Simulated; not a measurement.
Input and command of a calculation (plane waves; scalar-relativistic PAW potentials unless the input names others):

```yaml
crystal:
  lattice:
    - [7.345, 0.0, 0.0]
    - [0.0, 14.282, 0.0]
    - [-0.6156552059, 0.0, 4.9357516821]
  atoms:
    - { symbol: Se, position: [0.2061, 0.04877, 0.8049] }
    - { symbol: Se, position: [0.7939, 0.54877, 0.6951] }
    - { symbol: Se, position: [0.7939, 0.95123, 0.1951] }
    - { symbol: Se, position: [0.2061, 0.45123, 0.3049] }
    - { symbol: Se, position: [0.4044, 0.14148, 0.0596] }
    - { symbol: Se, position: [0.5956, 0.64148, 0.4404] }
    - { symbol: Se, position: [0.5956, 0.85852, 0.9404] }
    - { symbol: Se, position: [0.4044, 0.35852, 0.5596] }
    - { symbol: Br, position: [0.6659, 0.14355, 0.8256] }
    - { symbol: Br, position: [0.3341, 0.64355, 0.6744] }
    - { symbol: Br, position: [0.3341, 0.85645, 0.1744] }
    - { symbol: Br, position: [0.6659, 0.35645, 0.3256] }
    - { symbol: Br, position: [0.0516, 0.1504, 0.476] }
    - { symbol: Br, position: [0.9484, 0.6504, 0.024] }
    - { symbol: Br, position: [0.9484, 0.8496, 0.524] }
    - { symbol: Br, position: [0.0516, 0.3496, 0.976] }
basis:
  ecutwfc: "50 eV"
kpoints:
  mp_grid: { grid: [4, 2, 6] }
hamiltonian:
  xc: pbe
  dispersion: d3bj
scf:
  occupations: { method: gaussian, width: 0.02 }
  max_iter: 100
output:
  forces: true
  eigenvalues: true
  stress: true
```

```bash
dft run input.yaml --threads 4 --pin off --max-ram 7168MiB --backend cpu --events-out ev --progress --plain --runs-dir out
```

Abridged log:
```
Pseudopotentials: kind: paw
Pseudopotential: Se, paw, valence charge 16, recommended cutoff 420 eV (normal)
Pseudopotential: Br, paw, valence charge 7, recommended cutoff 420 eV (normal)
Functional definition: PBE
Crystal: 16 atoms, lattice volume = 517.767 Å³
Basis set: ecut = 50 eV, 405 PW (Γ), exchange–correlation on 36×72×24 points (8 copies of the dense FFT grid, shifted against one another)
Bands: 111, of which v1, the nominal top of the filled ones, is band 92 counted from 1 (91 counted from 0)
Symmetry: 4 space group operations
Space group: P21/c (ITA 14), of the structure as read, at distance tolerance 8.0e-5 Å
k-points: 28 of 48
Initial density: superposition of atomic densities (neutral atoms: chi_scale 0, normalization atom), corrected by the library's trained network
Initial wavefunctions: pseudopotential atomic-orbital guess
Functional: x = pbe(κ = 0.804, μ = 0.21951497), c = pbe(β = 0.06672455)
SCF iter   1: F=—  HF=-61400.316566 eV  |F-HF|=—  |Δ(HF+E_count)|=         —  Δρ=1.36e0  dr2=7.20e3  ethr=1.77e-3  ⟨swp⟩=1.0  Hψ=11641  notcnv=0
SCF iter   2: F=—  HF=-54640.711212 eV  |F-HF|=—  |Δ(HF+E_count)|=    6.76e3  Δρ=1.86e-1  dr2=4.22e2  ethr=1.77e-3  ⟨swp⟩=10.6  Hψ=19641  notcnv=0  defer=365
SCF iter   3: F=—  HF=-54477.438944 eV  |F-HF|=—  |Δ(HF+E_count)|=    1.63e2  Δρ=5.53e-2  dr2=3.30e1  ethr=1.77e-3  ⟨swp⟩=10.0  Hψ=14584  notcnv=0  defer=207
automatic band count: iteration 3 solves 106 bands in place of 111: the levels show a gap, and the empty bands left out lie too high to hold charge; the band table lists the bands solved (type scf.n_extra_bands for more)
SCF iter   4: F=—  HF=-54465.942099 eV  |F-HF|=—  |Δ(HF+E_count)|=    1.15e1  Δρ=2.30e-2  dr2=8.79e0  ethr=1.77e-3  ⟨swp⟩=8.5  Hψ=8805  notcnv=0  defer=206
SCF iter   5: F=—  HF=-54464.932592 eV  |F-HF|=—  |Δ(HF+E_count)|=    1.01e0  Δρ=4.59e-3  dr2=2.22e-1  ethr=1.77e-3  ⟨swp⟩=1.0  Hψ=11641  notcnv=0
automatic band count: iteration 5 solves 111 bands in place of 106: the levels no longer show a gap clear of their residuals, so the SCF keeps every band
SCF iter   6: F=—  HF=-54464.886775 eV  |F-HF|=—  |Δ(HF+E_count)|=   4.58e-2  Δρ=1.20e-3  dr2=1.01e-2  ethr=1.21e-4  ⟨swp⟩=2.0  Hψ=4211  notcnv=0  defer=276
SCF iter   7: F=—  HF=-54464.885109 eV  |F-HF|=—  |Δ(HF+E_count)|=   1.67e-3  Δρ=4.53e-4  dr2=1.95e-3  ethr=5.47e-6  ⟨swp⟩=2.0  Hψ=3077  notcnv=0  defer=276
SCF iter   8: F=—  HF=-54464.884802 eV  |F-HF|=—  |Δ(HF+E_count)|=   3.08e-4  Δρ=1.24e-4  dr2=2.50e-4  ethr=1.06e-6  ⟨swp⟩=1.0  Hψ=2834  notcnv=0  defer=276
   ...
SCF iter  12: F=—  HF=-54454.185792 eV  |F-HF|=—  |Δ(HF+E_count)|=   7.68e-4  Δρ=6.79e-4  dr2=3.27e-3  ethr=1.28e-8  ⟨swp⟩=2.0  Hψ=4922  notcnv=0  defer=276
SCF iter  13: F=—  HF=-54454.185042 eV  |F-HF|=—  |Δ(HF+E_count)|=   7.50e-4  Δρ=3.49e-4  dr2=8.97e-4  ethr=1.28e-8  ⟨swp⟩=2.1  Hψ=5199  notcnv=0  defer=276
SCF iter  14: F=—  HF=-54454.184799 eV  |F-HF|=—  |Δ(HF+E_count)|=   2.43e-4  Δρ=1.30e-4  dr2=1.29e-4  ethr=1.28e-8  ⟨swp⟩=2.0  Hψ=4985  notcnv=0  defer=276
SCF iter  15: F=—  HF=-54454.184781 eV  |F-HF|=—  |Δ(HF+E_count)|=   1.78e-5  Δρ=1.05e-4  dr2=7.60e-5  ethr=1.28e-8  ⟨swp⟩=2.0  Hψ=5071  notcnv=0  defer=276
SCF iter  16: F=—  HF=-54454.184770 eV  |F-HF|=—  |Δ(HF+E_count)|=   1.15e-5  Δρ=7.40e-5  dr2=3.84e-5  ethr=1.28e-8  ⟨swp⟩=1.0  Hψ=2832  notcnv=0  defer=276
SCF iter  17: F=—  HF=-54454.184767 eV  |F-HF|=—  |Δ(HF+E_count)|=   2.54e-6  Δρ=6.54e-5  dr2=2.99e-5  ethr=1.28e-8  ⟨swp⟩=1.0  Hψ=2832  notcnv=0  defer=276
SCF iter  18: F=—  HF=-54454.184758 eV  |F-HF|=—  |Δ(HF+E_count)|=   9.15e-6  Δρ=6.06e-6  dr2=2.62e-7  ethr=1.28e-8  ⟨swp⟩=2.0  Hψ=3581  notcnv=0  defer=276
SCF iter  19: F=-54454.184758 eV  HF=-54454.184758 eV  |F-HF|=9.75e-10  |Δ(HF+E_count)|=   7.59e-8  Δρ=3.59e-7  dr2=1.50e-9  ethr=5.43e-11  ⟨swp⟩=9.1  Hψ=9949  notcnv=0
SCF 1 converged in 19 iterations: F = -54454.184758 eV  dr2 = 1.50e-9
SCF converged after 19 iterations
Free energy (F): -54454.184758 eV
Harris-Foulkes:  -54454.184758 eV  (|F-HF|=9.75e-10)
Internal energy: -54454.178774 eV  (E = F + TS)
E sigma→0 (E₀):  -54454.181766 eV
Entropy (-TS):   -0.005984 eV (-0.374 meV/atom)
Fermi energy:    5.404210 eV
  E_disp       = -3.832935  (pairwise vdW)
--- Forces (eV/Å), atoms counted from 1 ---
  atom   1  Se    -6.71509308   -16.49543580    -6.32683894
  atom   2  Se     6.71509308   -16.49543580     6.32683894
  atom   3  Se     6.71509308    16.49543580     6.32683894
  atom   4  Se    -6.71509308    16.49543580    -6.32683894
  atom   5  Se    10.66850465    23.91151583    20.55683308
  atom   6  Se   -10.66850465    23.91151583   -20.55683308
  atom   7  Se   -10.66850465   -23.91151583   -20.55683308
  atom   8  Se    10.66850465   -23.91151583    20.55683308
  atom   9  Br     4.82646402    -2.05027914    -2.85966410
  atom  10  Br    -4.82646402    -2.05027914     2.85966410
  atom  11  Br    -4.82646402     2.05027914     2.85966410
  atom  12  Br     4.82646402     2.05027914    -2.85966410
  atom  13  Br    -1.49995299     4.22576543    -4.00820382
  atom  14  Br     1.49995299     4.22576543     4.00820382
  atom  15  Br     1.49995299    -4.22576543     4.00820382
  atom  16  Br    -1.49995299    -4.22576543    -4.00820382
--- Stress (GPa, compression-positive) ---
     -118.578661       0.000000      -0.028436
        0.000000    -156.847287       0.000000
       -0.028436       0.000000    -140.979037
  P = ⅓ Tr σ = -138.8017 GPa (-1388.017 kbar)
```

Task: Find the fault.

Result: The fault is a cutoff far too low (basis.ecutwfc: 420 → "50 eV", the first being the value of the sound run). Setting it back cures it. The log, from which this was withheld above, says: «Warning: basis.ecutwfc = 50 eV is below the records' recommended 420 eV, and the density's cutoff is lower with it unless basis.ecutrho_ratio is high enough to keep the records' density cutoff: compare with a run at a higher cutoff» The run converged all the same, with an energy at zero smearing 723.0 eV/atom above the reference's, pressure -138.80 GPa, largest force 33.289 eV/Å, no gap on the mesh, so convergence alone doesn't show that an input is right. A reference run from the same start on usual settings converged with pressure 1.11 GPa, largest force 0.557 eV/Å, gap on the mesh 1.77 eV.

It took 5.6 s on 4 threads of Intel(R) Xeon(R) Platinum 8175M CPU @ 2.50GHz (Skylake/Cascade Lake), with other jobs on the host, peak memory 0.58 GiB.